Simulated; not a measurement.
# Sn2Ir (Fm-3m): a series of runs

One crystal, Sn2Ir, is run at these levels: PBEsol; tasks: relaxation of cell and atoms.

Everything below comes from runs of the program. Logs are shortened: lines on timing, memory, paths and dates and some standing lists are left out, and cuts for length are marked.

**1. The crystal as given**

Symmetry: Fm-3m, No. 225, cubic system. The conventional cell has a = 6.338 Å, b = 6.338 Å, c = 6.338 Å, α = 90.00°, β = 90.00°, γ = 90.00°. Around Ir (site symmetry m-3m) lie 8 Sn at 2.74 Å. Sn (site symmetry -43m) is surrounded by 4 Ir at 2.74 Å.

**2. Relaxation of cell and atoms, PBEsol, target pressure 10 GPa, at which the enthalpy is minimised**

Contents of input.yaml:

```yaml
crystal:
  lattice:
    - [0.0, 3.169, 3.169]
    - [3.169, 0.0, 3.169]
    - [3.169, 3.169, 0.0]
  atoms:
    - { symbol: Ir, position: [0.0, 0.0, 0.0] }
    - { symbol: Sn, position: [0.75, 0.75, 0.75] }
    - { symbol: Sn, position: [0.25, 0.25, 0.25] }
hamiltonian:
  xc: pbesol
  pseudopotentials: { kind: paw }
kpoints:
  mp_grid: { grid: [7, 7, 7] }
scf:
  occupations: { method: fermi_dirac, width: 0.05 }
output:
  forces: true
  stress: true
  eigenvalues: true
relax:
  f_tol: 0.01
  max_steps: 40
  cell: { stress_tol: 0.05, p_target: 10.0 }
```

Potentials or basis: built-in PAW.

Run with:

```bash
dft run input.yaml --threads 2 --pin off --max-ram 5632MiB --backend cpu --events-out ev --progress --plain --runs-dir out
```

Standard output:

```text
Warning: RAYON_NUM_THREADS=2 ignored (pool sized by the plan → 2); use --threads N
Engine: dft, aarch64-unknown-linux-gnu
Pseudopotentials: kind: paw
Pseudopotential: Ir, paw, valence charge 17, recommended cutoff 420 eV (normal), Ir.paw
Pseudopotential: Sn, paw, valence charge 14, recommended cutoff 420 eV (normal), Sn.paw
Functional definition: PBEsol
  exchange = pbesol_x
  correlation = pbesol_c
Crystal: 3 atoms, lattice volume = 63.650 Å³
Basis set: ecut = 420 eV, 1243 PW (Γ), exchange–correlation on 60×60×60 points (8 copies of the dense FFT grid, shifted against one another)
Bands: 27, of which v1, the nominal top of the filled ones, is band 23 counted from 1 (22 counted from 0)
Symmetry: 48 space group operations
Space group: Fm-3m (ITA 225), of the structure as read, at distance tolerance 4.0e-5 Å
k-points: 20 of 343
Non-local potential: Ir, projectors of the file, l = 0: 3, l = 1: 2, l = 2: 2, l = 3: 1
Non-local potential: Sn, projectors of the file, l = 0: 2, l = 1: 2, l = 2: 2, l = 3: 2
PAW form: soft (Blöchl's): semilocal exchange-correlation on the pseudo side does not see the compensation charge
PAW frozen core: Ir, regenerated for the run's functional, and the local potential with it (the file was generated under x = pbe(κ = 0.804, μ = 0.2195149727645171), c = pbe(β = 0.06672455060314922))
PAW frozen core: Sn, regenerated for the run's functional, and the local potential with it (the file was generated under x = pbe(κ = 0.804, μ = 0.2195149727645171), c = pbe(β = 0.06672455060314922))
PAW one-centre angular grid: Ir, 590 points (default); XC on 64 Gauss nodes
PAW one-centre angular grid: Sn, 590 points (default); XC on 64 Gauss nodes
Initial density: superposition of atomic densities (neutral atoms: chi_scale 0, normalization atom), corrected by the library's trained network
Initial wavefunctions: pseudopotential atomic-orbital guess
Functional: x = pbesol(κ = 0.804, μ = 0.12345679012345678), c = pbesol(β = 0.046)
SCF iter   1: F=—  HF=-23699.484487 eV  |F-HF|=—  |Δ(HF+E_count)|=         —  Δρ=3.49e-3  dr2=4.20e-3  ethr=1.77e-3  ⟨swp⟩=6.2  Hψ=2333  notcnv=0
preconditioner: auto → none  [insulator: Δε(μ)=0.138 eV  Ē_g=16.930 eV  σ=0.050 eV  W_gap=0.55  n_scr=14 (ndim 8)  ℏωp=28.3 eV  f_vac=0.036  D(μ)=0.89/eV (n_scr^D=0)  ε∞_Penn≈3.8]
SCF iter   2: F=—  HF=-23699.483219 eV  |F-HF|=—  |Δ(HF+E_count)|=   1.27e-3  Δρ=1.14e-3  dr2=5.11e-4  ethr=9.34e-6  ⟨swp⟩=2.0  Hψ=1138  notcnv=0  defer=2
SCF iter   3: F=—  HF=-23699.483518 eV  |F-HF|=—  |Δ(HF+E_count)|=   3.00e-4  Δρ=9.10e-4  dr2=8.68e-4  ethr=1.14e-6  ⟨swp⟩=2.0  Hψ=964  notcnv=0  defer=2
SCF iter   4: F=—  HF=-23699.483385 eV  |F-HF|=—  |Δ(HF+E_count)|=   1.33e-4  Δρ=3.34e-4  dr2=4.14e-5  ethr=1.14e-6  ⟨swp⟩=2.0  Hψ=675  notcnv=0  defer=2
SCF iter   5: F=—  HF=-23699.483415 eV  |F-HF|=—  |Δ(HF+E_count)|=   2.91e-5  Δρ=3.50e-5  dr2=5.86e-7  ethr=9.20e-8  ⟨swp⟩=2.0  Hψ=698  notcnv=0  defer=2
SCF iter   6: F=-23699.483415 eV  HF=-23699.483415 eV  |F-HF|=2.20e-8  |Δ(HF+E_count)|=   7.06e-7  Δρ=8.77e-6  dr2=4.40e-8  ethr=2.22e-10  ⟨swp⟩=6.8  Hψ=2414  notcnv=0
SCF 1 converged in 6 iterations: F = -23699.483415 eV  dr2 = 4.40e-8
relax step   1: F+E_penalty+E_count = -23699.48341526 eV  Δ(F+E_penalty+E_count) = +0.000e0 eV  max|allowed force component| = 1.311e-17 eV/Å  Δτ_max = 0.0000 Å  P = +0.215 GPa  Ω = 63.650 Å³  (6 SCF iters, dr2 threshold 1.00e-7 eV, accepted)
Crystal: 3 atoms, lattice volume = 54.787 Å³
Basis set: ecut = 420 eV, 1067 PW (Γ), exchange–correlation on 60×60×60 points (8 copies of the dense FFT grid, shifted against one another)
Initial density: handed on by an earlier stage of this run
Initial wavefunctions: those handed on with the density
iter 1 solved again at ethr=1.23e-4 eV; its pass at ethr=3.10e-3 eV (dr2=5.55e-2 eV) is discarded
SCF iter   1: F=—  HF=-23698.793429 eV  |F-HF|=—  |Δ(HF+E_count)|=         —  Δρ=7.40e-3  dr2=5.53e-2  ethr=1.23e-4  ⟨swp⟩=1.1  Hψ=3176  notcnv=0
preconditioner: auto → none  [insulator: Δε(μ)=0.223 eV  Ē_g=17.864 eV  σ=0.050 eV  W_gap=0.81  n_scr=14 (ndim 8)  ℏωp=30.5 eV  f_vac=0.014  D(μ)=0.52/eV (n_scr^D=0)  ε∞_Penn≈3.9]
SCF iter   2: F=—  HF=-23698.791434 eV  |F-HF|=—  |Δ(HF+E_count)|=   1.99e-3  Δρ=8.02e-3  dr2=4.72e-2  ethr=1.23e-4  ⟨swp⟩=2.0  Hψ=840  notcnv=0  defer=1
SCF iter   3: F=—  HF=-23698.782907 eV  |F-HF|=—  |Δ(HF+E_count)|=   8.53e-3  Δρ=2.51e-3  dr2=4.88e-3  ethr=1.05e-4  ⟨swp⟩=2.0  Hψ=793  notcnv=0  defer=1
SCF iter   4: F=—  HF=-23698.782476 eV  |F-HF|=—  |Δ(HF+E_count)|=   4.31e-4  Δρ=6.79e-4  dr2=2.53e-4  ethr=1.08e-5  ⟨swp⟩=1.2  Hψ=675  notcnv=0  defer=2
SCF iter   5: F=—  HF=-23698.782518 eV  |F-HF|=—  |Δ(HF+E_count)|=   4.16e-5  Δρ=7.97e-5  dr2=2.66e-6  ethr=5.62e-7  ⟨swp⟩=2.0  Hψ=698  notcnv=0  defer=2
SCF iter   6: F=-23698.782518 eV  HF=-23698.782518 eV  |F-HF|=1.83e-7  |Δ(HF+E_count)|=   2.20e-7  Δρ=2.38e-5  dr2=2.68e-7  ethr=6.67e-10  ⟨swp⟩=7.2  Hψ=2482  notcnv=0
SCF 2 converged in 6 iterations: F = -23698.782518 eV  dr2 = 2.68e-7
relax step   2: F+E_penalty+E_count = -23698.78251762 eV  Δ(F+E_penalty+E_count) = +7.009e-1 eV  max|allowed force component| = 3.701e-17 eV/Å  Δτ_max = 0.0000 Å  P = +29.438 GPa  Ω = 54.787 Å³  energy of the carried Pulay correction = +5.002e-3 eV  (6 SCF iters, dr2 threshold 3.00e-7 eV, rejected (line search))
Crystal: 3 atoms, lattice volume = 60.380 Å³
iter 1 solved again at ethr=7.25e-5 eV; its pass at ethr=3.10e-3 eV (dr2=3.26e-2 eV) is discarded
SCF iter   1: F=—  HF=-23699.408371 eV  |F-HF|=—  |Δ(HF+E_count)|=         —  Δρ=5.17e-3  dr2=3.31e-2  ethr=7.25e-5  ⟨swp⟩=2.0  Hψ=2933  notcnv=0
preconditioner: auto → none  [insulator: Δε(μ)=0.144 eV  Ē_g=17.295 eV  σ=0.050 eV  W_gap=0.61  n_scr=14 (ndim 8)  ℏωp=29.1 eV  f_vac=0.039  D(μ)=0.66/eV (n_scr^D=0)  ε∞_Penn≈3.8]
SCF iter   2: F=—  HF=-23699.411364 eV  |F-HF|=—  |Δ(HF+E_count)|=   2.99e-3  Δρ=6.61e-3  dr2=4.01e-2  ethr=7.25e-5  ⟨swp⟩=2.0  Hψ=800  notcnv=0
SCF iter   3: F=—  HF=-23699.404109 eV  |F-HF|=—  |Δ(HF+E_count)|=   7.26e-3  Δρ=1.76e-3  dr2=2.60e-3  ethr=7.25e-5  ⟨swp⟩=2.0  Hψ=765  notcnv=0  defer=2
SCF iter   4: F=—  HF=-23699.404196 eV  |F-HF|=—  |Δ(HF+E_count)|=   8.71e-5  Δρ=3.68e-4  dr2=6.90e-5  ethr=5.79e-6  ⟨swp⟩=1.9  Hψ=707  notcnv=0  defer=2
SCF iter   5: F=—  HF=-23699.404231 eV  |F-HF|=—  |Δ(HF+E_count)|=   3.45e-5  Δρ=3.46e-5  dr2=6.11e-7  ethr=1.53e-7  ⟨swp⟩=2.0  Hψ=670  notcnv=0  defer=2
SCF iter   6: F=—  HF=-23699.404224 eV  |F-HF|=—  |Δ(HF+E_count)|=   6.82e-6  Δρ=8.50e-6  dr2=2.54e-8  ethr=1.36e-9  ⟨swp⟩=2.0  Hψ=901  notcnv=0  defer=2
SCF iter   7: F=—  HF=-23699.404224 eV  |F-HF|=—  |Δ(HF+E_count)|=   2.40e-8  Δρ=2.25e-6  dr2=1.87e-9  ethr=5.64e-11  ⟨swp⟩=3.0  Hψ=1017  notcnv=0  defer=2
SCF iter   8: F=-23699.404224 eV  HF=-23699.404224 eV  |F-HF|=0.00e0  |Δ(HF+E_count)|=   1.64e-9  Δρ=2.18e-7  dr2=1.84e-11  ethr=1.00e-12  ⟨swp⟩=5.3  Hψ=2997  notcnv=0
the search or the solves at the SCF's close seem to have found levels that the self-consistency loop had missed (the run counts 1). By its estimate they hold under 1e-12 electrons; where the run keeps them, the occupations were computed again with them
SCF 3 converged in 8 iterations: F = -23699.404224 eV  dr2 = 1.84e-11
relax step   3: F+E_penalty+E_count = -23699.40422383 eV  Δ(F+E_penalty+E_count) = +7.919e-2 eV  max|allowed force component| = 1.303e-16 eV/Å  Δτ_max = 0.0000 Å  P = +8.194 GPa  Ω = 60.380 Å³  energy of the carried Pulay correction = +1.762e-3 eV  (8 SCF iters, accepted)
Crystal: 3 atoms, lattice volume = 59.780 Å³
Basis set: ecut = 420 eV, 1211 PW (Γ), exchange–correlation on 60×60×60 points (8 copies of the dense FFT grid, shifted against one another)
iter 1 solved again at ethr=5.37e-7 eV; its pass at ethr=3.10e-3 eV (dr2=2.41e-4 eV) is discarded
SCF iter   1: F=—  HF=-23699.370624 eV  |F-HF|=—  |Δ(HF+E_count)|=         —  Δρ=4.81e-4  dr2=2.67e-4  ethr=5.37e-7  ⟨swp⟩=3.1  Hψ=2802  notcnv=0
preconditioner: auto → none  [insulator: Δε(μ)=0.178 eV  Ē_g=17.332 eV  σ=0.050 eV  W_gap=0.70  n_scr=14 (ndim 8)  ℏωp=29.2 eV  f_vac=0.029  D(μ)=0.54/eV (n_scr^D=0)  ε∞_Penn≈3.8]
SCF iter   2: F=—  HF=-23699.370631 eV  |F-HF|=—  |Δ(HF+E_count)|=   6.96e-6  Δρ=5.64e-4  dr2=2.76e-4  ethr=5.37e-7  ⟨swp⟩=2.0  Hψ=705  notcnv=0
SCF iter   3: F=—  HF=-23699.370586 eV  |F-HF|=—  |Δ(HF+E_count)|=   4.50e-5  Δρ=1.84e-4  dr2=3.77e-5  ethr=5.37e-7  ⟨swp⟩=2.0  Hψ=672  notcnv=0
SCF iter   4: F=—  HF=-23699.370582 eV  |F-HF|=—  |Δ(HF+E_count)|=   4.37e-6  Δρ=5.41e-5  dr2=2.74e-6  ethr=8.39e-8  ⟨swp⟩=1.7  Hψ=576  notcnv=0
SCF iter   5: F=-23699.370581 eV  HF=-23699.370581 eV  |F-HF|=2.20e-9  |Δ(HF+E_count)|=   4.92e-8  Δρ=5.35e-6  dr2=1.74e-8  ethr=6.67e-10  ⟨swp⟩=3.9  Hψ=1975  notcnv=0
SCF 4 converged in 5 iterations: F = -23699.370581 eV  dr2 = 1.74e-8
relax step   4: F+E_penalty+E_count = -23699.37058149 eV  Δ(F+E_penalty+E_count) = +3.364e-2 eV  max|allowed force component| = 1.357e-16 eV/Å  Δτ_max = 0.0000 Å  P = +9.977 GPa  Ω = 59.780 Å³  energy of the carried Pulay correction = +2.095e-3 eV  (5 SCF iters, dr2 threshold 3.00e-7 eV, accepted)
Initial wavefunctions: pseudopotential atomic-orbital guess (no wavefunctions were taken with the density)
iter 1 solved again at ethr=9.78e-9 eV; its pass at ethr=3.10e-3 eV (dr2=4.40e-6 eV) is discarded
SCF iter   1: F=—  HF=-23699.368284 eV  |F-HF|=—  |Δ(HF+E_count)|=         —  Δρ=1.32e-4  dr2=1.75e-6  ethr=9.78e-9  ⟨swp⟩=4.0  Hψ=4088  notcnv=0
preconditioner: auto → none  [insulator: Δε(μ)=0.176 eV  Ē_g=17.334 eV  σ=0.050 eV  W_gap=0.69  n_scr=14 (ndim 8)  ℏωp=29.2 eV  f_vac=0.029  D(μ)=0.54/eV (n_scr^D=0)  ε∞_Penn≈3.8]
SCF iter   2: F=—  HF=-23699.368286 eV  |F-HF|=—  |Δ(HF+E_count)|=   1.94e-6  Δρ=6.38e-5  dr2=5.37e-7  ethr=3.88e-9  ⟨swp⟩=2.0  Hψ=982  notcnv=0
SCF iter   3: F=—  HF=-23699.368286 eV  |F-HF|=—  |Δ(HF+E_count)|=   3.20e-7  Δρ=3.39e-5  dr2=9.46e-7  ethr=1.19e-9  ⟨swp⟩=2.0  Hψ=704  notcnv=0
SCF iter   4: F=—  HF=-23699.368286 eV  |F-HF|=—  |Δ(HF+E_count)|=   1.49e-7  Δρ=8.85e-6  dr2=1.63e-8  ethr=1.19e-9  ⟨swp⟩=2.0  Hψ=686  notcnv=0
SCF iter   5: F=—  HF=-23699.368286 eV  |F-HF|=—  |Δ(HF+E_count)|=   6.06e-9  Δρ=1.59e-6  dr2=4.36e-10  ethr=3.63e-11  ⟨swp⟩=2.0  Hψ=677  notcnv=0
SCF iter   6: F=-23699.368286 eV  HF=-23699.368286 eV  |F-HF|=7.28e-12  |Δ(HF+E_count)|=  2.95e-10  Δρ=1.10e-7  dr2=3.14e-12  ethr=1.00e-12  ⟨swp⟩=4.5  Hψ=2705  notcnv=0
SCF 5 converged in 6 iterations: F = -23699.368286 eV  dr2 = 3.14e-12
relax step   5: F+E_penalty+E_count = -23699.36828634 eV  Δ(F+E_penalty+E_count) = +2.295e-3 eV  max|allowed force component| = 1.126e-16 eV/Å  Δτ_max = 0.0000 Å  P = +9.989 GPa  Ω = 59.780 Å³  stress off target by 1.08e-2 GPa  SCF on the basis re-selected at this cell (its energy is not comparable with the rows above)  (6 SCF iters)
basis re-selected at this cell: Δ(F+E_penalty+E_count) = +2.295e-3 eV, ΔP = +0.012 GPa vs the last step (what re-selecting the basis moved, of the pressure what is left beyond the Pulay correction that the steps carried, after the strain that the cell walked since its last selection, with what the two solves' SCF thresholds leave and, on support functions, any second-order correction that the steps lacked; it is no measure of the basis error at this ecutwfc). This SCF's stress stands 1.08e-2 GPa from its target on what of the cell is left free (relax.cell.stress_tol is 5.00e-2 GPa) and its largest allowed force component is 1.13e-16 eV/Å (relax.f_tol is 1.00e-2 eV/Å): within both
SCF converged after 6 iterations
Free energy (F): -23699.368286 eV
Harris-Foulkes:  -23699.368286 eV  (|F-HF|=7.28e-12)
Internal energy: -23699.363073 eV  (E = F + TS)
E sigma→0 (E₀):  -23699.365680 eV
Entropy (-TS):   -0.005214 eV (-1.738 meV/atom)
Fermi energy:    15.897586 eV
--- Per-component energies (eV) ---
  E_band       = -257.557003
  E_kinetic    = 1008.358298
  E_local      = -3108.610526  (includes V_loc(G=0)·N_el)
  E_nonlocal   = 18.010683
  E_hartree    = 1639.131614
  E_xc         = -1027.175000
  E_vxc        = -497.104216  (∫ρ·V_xc dr)
  E_paw        = -17227.040340  (= ΣΔE_a)
  E_vpaw       = -956.474509  (= ΣTr[D̂ρ^β])
  E_aug_tail   = 0.000059  (compensation charges beyond the density's cutoff)
  E_ewald      = -5002.872824
  E_core_change = 0.834964  (= ΣΔE_core)
  E_smearing   = -0.005214  (= −TS)
  E_closure    = 0.000000  (closes the sum)
  Σ components = -23699.368286   (vs F -23699.368286, Δ=0.00e0)
--- Forces (eV/Å), atoms counted from 1 ---
  atom   1  Ir    -0.00000000     0.00000000    -0.00000000
  atom   2  Sn    -0.00000000    -0.00000000    -0.00000000
  atom   3  Sn     0.00000000     0.00000000     0.00000000
  max |Σ_I F_I| component: 2.78e-17 eV/Å
--- Stress (GPa, compression-positive) ---
        9.989198       0.000000       0.000000
        0.000000       9.989198       0.000000
        0.000000       0.000000       9.989198
  P = ⅓ Tr σ = 9.9892 GPa (99.892 kbar)
--- Band table (eV; the first three rows and the last of 20) ---
  k-point 0: bands = ["-75.7417", "-32.6817", "-32.6817", "-32.6817", "-5.6685", "-5.6685", "-5.5224", "-5.5224", "-5.5224", "-5.3270", "-5.3270", "-5.3270", "-5.1622", "-5.1622", "3.7875", "11.1306", "11.1306", "11.1306", "13.5475", "13.5475", "14.0106", "19.7120", "19.7120", "19.7120", "20.1102", "20.1102", "20.1102"]
  k-point 1: bands = ["-75.7417", "-32.6820", "-32.6817", "-32.6817", "-5.6439", "-5.6439", "-5.5211", "-5.5126", "-5.5126", "-5.3361", "-5.3361", "-5.3323", "-5.1884", "-5.1884", "4.0557", "10.3479", "11.2675", "11.2675", "13.4477", "13.4477", "14.8915", "17.1067", "18.5456", "18.5456", "19.7070", "20.2258", "20.2258"]
  k-point 2: bands = ["-75.7416", "-32.6828", "-32.6817", "-32.6817", "-5.5750", "-5.5750", "-5.5065", "-5.4853", "-5.4853", "-5.3620", "-5.3620", "-5.3565", "-5.2607", "-5.2607", "4.8287", "9.0510", "11.5693", "11.5693", "13.3521", "13.3521", "14.3541", "16.5966", "17.1146", "17.1146", "19.0813", "20.2919", "20.2919"]
  k-point 19: bands = ["-75.7416", "-32.6830", "-32.6827", "-32.6819", "-5.5542", "-5.5416", "-5.5118", "-5.4718", "-5.4226", "-5.4153", "-5.3863", "-5.3555", "-5.3055", "-5.2781", "7.7018", "7.8289", "9.9911", "10.9495", "12.9446", "12.9466", "13.5195", "13.8920", "14.9974", "18.7973", "20.2347", "21.4426", "22.5547"]
--- Relaxed structure (4 steps of the walk, 3 accepted, 1 SCFs on fresh bases) ---
  F+E_penalty+E_count = -23699.36828634 eV   max|allowed force component| = 1.126e-16 eV/Å   (the final SCF, on the basis selected at the relaxed cell)
  cell:  # Å, volume = 59.7803 Å³
    - [5.350140606873455e-34, 3.103435197371266, 3.103435197371266]
    - [3.103435197371266, 9.426438288523755e-34, 3.103435197371266]
    - [3.103435197371266, 3.103435197371266, 8.152595252632943e-34]
  atoms:
    - { symbol: Ir, position: [1.5351780645639546e-35, -2.479497217680612e-36, -4.204594218066915e-35] }
    - { symbol: Sn, position: [0.7499999999999999, 0.7499999999999999, 0.7499999999999999] }
    - { symbol: Sn, position: [0.25, 0.25, 0.25] }
```

Run time: 6.9 s. Hardware: 2 threads of Arm Neoverse V1, shared host; peak memory 0.36 GiB.

Results:

| Item | Value |
| --- | --- |
| Free energy | -23699.3683 eV |
| Relaxed volume | 19.93 Å³/atom |
| Relaxed cell | a = 4.389 Å, b = 4.389 Å, c = 4.389 Å, α = 60.00°, β = 60.00°, γ = 60.00° |
| Space group after relaxing (to 0.05 Å) | Fm-3m (No. 225) |
| Energy change on relaxing (the enthalpy is what falls) | +38.4 meV/atom |
| Ionic steps | 4 |
| Pressure after relaxing | 10.0 GPa |
| Band gap on the k mesh | none (metal or under the smearing width) |

Step by step:
```tsv
step	energy change (eV)	largest force (eV/Å)	volume (Å³)
1	0.0000	0.0000	63.65
2	0.0792	0.0000	60.38
3	0.1128	0.0000	59.78
4	0.1151	0.0000	59.78
```

Final structure:
```
CELL_PARAMETERS angstrom
0.00000 3.10344 3.10344
3.10344 0.00000 3.10344
3.10344 3.10344 0.00000
ATOMIC_POSITIONS crystal
Ir 0.00000 0.00000 0.00000
Sn 0.75000 0.75000 0.75000
Sn 0.25000 0.25000 0.25000
```

Caveat: the plane-wave basis is chosen anew once the cell has moved, so the energies of steps on either side of that aren't comparable; the PAW data sets come from PBE, with cores solved anew for the run's functional, which leaves a small shift of forces and pressure. Spin-orbit coupling is left out, which matters for the levels of Ir.

**3. Relaxation of cell and atoms, PBEsol, target pressure 20 GPa, at which the enthalpy is minimised**

input.yaml: that of step 2 with these lines changed.

```diff
@@ -20,2 +20,6 @@
   eigenvalues: true
+  write_density: true
+  write_potential: true
+  elf: true
+  volumetric_format: npy
 relax:
@@ -23,2 +27,2 @@
   max_steps: 40
-  cell: { stress_tol: 0.05, p_target: 10.0 }
+  cell: { stress_tol: 0.05, p_target: 20.0 }
```

Potentials or basis: built-in PAW.

Run with:

```bash
dft run input.yaml --threads 2 --pin off --max-ram 5632MiB --backend cpu --events-out ev --progress --plain --runs-dir out
```

It took 8.4 s on 2 threads of Arm Neoverse V1, shared host; peak memory 0.36 GiB.

It converged, with:

| Item | Value |
| --- | --- |
| Free energy | -23699.1051 eV |
| Relaxed volume | 18.98 Å³/atom |
| Relaxed cell | a = 4.318 Å, b = 4.318 Å, c = 4.318 Å, α = 60.00°, β = 60.00°, γ = 60.00° |
| Space group after relaxing (to 0.05 Å) | Fm-3m (No. 225) |
| Energy change on relaxing (the enthalpy is what falls) | +126.1 meV/atom |
| Ionic steps | 6 |
| Pressure after relaxing | 20.0 GPa |
| Band gap on the k mesh | none (metal or under the smearing width) |

The path:
```
step  energy change (eV)  largest force (eV/Å)  volume (Å³)
   1              0.0000                0.0000        63.65
   2              0.7009                0.0000        54.79
   3              0.3219                0.0000        57.37
   4              0.3710                0.0000        56.95
   5              0.3742                0.0000        56.93
   6              0.3783                0.0000        56.93
```

Final structure:
```yaml
crystal:
  lattice:
    - [0.00000, 3.05324, 3.05324]
    - [3.05324, 0.00000, 3.05324]
    - [3.05324, 3.05324, 0.00000]
  atoms:
    - { symbol: Ir, position: [0.00000, 0.00000, 0.00000] }
    - { symbol: Sn, position: [0.75000, 0.75000, 0.75000] }
    - { symbol: Sn, position: [0.25000, 0.25000, 0.25000] }
```

Levels at points of the mesh, in eV from the Fermi level:
| k point | band 20 | band 21 | band 22 | band 23 | band 24 | band 25 | band 26 | band 27 |
| --- | --- | --- | --- | --- | --- | --- | --- | --- |
| (0.00, 0.00, 0.00) | -2.52 | -1.61 | 3.99 | 3.99 | 3.99 | 4.44 | 4.44 | 4.44 |

Caveat: the plane-wave basis is chosen anew once the cell has moved, so the energies of steps on either side of that aren't comparable; the PAW data sets come from PBE, with cores solved anew for the run's functional, which leaves a small shift of forces and pressure.

(Part 1 of 2 ends here.)
